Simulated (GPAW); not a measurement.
SiC (Moissanite 3C):

```
Si C
1.0
     0.00000    2.17900    2.17900
     2.17900    0.00000    2.17900
     2.17900    2.17900    0.00000
Si C
1 1
Cartesian
  0.0000 0.0000 0.0000
  1.0895 1.0895 1.0895
```

Base run:

- Program: GPAW 26.7.0
- Functional: PBEsol
- Potentials or basis: PAW data sets generated in the run's folder for this functional
- Cutoff: 800 eV
- Basis: pw
- k mesh: 10 × 10 × 10
- Occupations: fermi-dirac, width 0.05 eV
- Spin: no spin polarisation

Its results: band gap on the k mesh 1.24 eV, indirect (least direct gap 4.45 eV); pressure 1.0 GPa.

The run is repeated on the same cell with these changes: functional from PBEsol to BP86; band points from 60 to 80. What comes out?

Band gap on the k mesh 1.44 eV, indirect (least direct gap 4.62 eV); pressure 5.6 GPa.

Wall time of the runs with 2 atoms in the input: BP86 band structure, 23 s on one thread of Arm Neoverse V2; PBEsol band structure, 39 s on one thread of Arm Neoverse N1. This isn't a like-for-like benchmark. The hosts were shared with other jobs.
